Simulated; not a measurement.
**NaNbS2: reading a single point**

```yaml
crystal:
  lattice:
    - [1.66842, 2.88979, 0.00000]
    - [-1.66842, 2.88979, 0.00000]
    - [0.00000, 0.00000, 14.39424]
  atoms:
    - { symbol: S, position: [0.33330, 0.33340, 0.14200] }
    - { symbol: S, position: [0.66660, 0.66670, 0.64200] }
    - { symbol: S, position: [0.33330, 0.33340, 0.35800] }
    - { symbol: S, position: [0.66670, 0.66670, 0.85800] }
    - { symbol: Nb, position: [0.00000, 0.00000, 0.25000] }
    - { symbol: Nb, position: [0.00000, 0.00000, 0.75000] }
    - { symbol: Na, position: [0.00000, 0.00000, 0.00000] }
    - { symbol: Na, position: [0.00000, 0.00000, 0.50000] }
```

Method: PBE, no spin polarisation; PAW, plane waves to 420 eV, 9×9×2 Γ-centred mesh, methfessel-paxton occupations (width 0.1127 eV), atoms fixed.

Task: Which element gives electrons and which takes them?

Result: Bader charges in e: Na +0.82, Nb +1.43, S -1.13. In the mean Nb gives up most and S takes most.

Task: Is the cell too large or too small?

Result: The pressure is 5.0 GPa (compression positive), so with the atoms held at these fractions the cell would first expand. The principal stresses 2.7, 6.2, 6.2 GPa differ, so its shape would change too.

Task: Is it stable against the elements?

Result: -1.23 eV an atom against the elements' usual phases (free molecules for gases, crystals otherwise, with no correction for O₂ or N₂), so it is bound against them; other compounds may still compete. Relaxing would lower it.

Task: Metal or insulator? Give the gap.

Result: The gap is 0.64 eV, indirect (the least direct gap found is 1.39 eV). A semilocal functional usually gives too small a gap.

Task: Describe some of the short contacts.

Result: S–Nb at 2.48 Å: least valence density 0.50 e/Å³ and ELF 0.29 there. S–Na at 2.81 Å: least valence density 0.10 e/Å³ and ELF 0.03 there, a closed-shell (ionic or weak) contact. Both are smooth PAW fields, read partly inside the augmentation spheres.

Origin: a database entry at a rescaled volume.

Timing: the run behind this (8 atoms in its input) took 62 s of wall time on one thread (processor not recorded). The program was a development build.
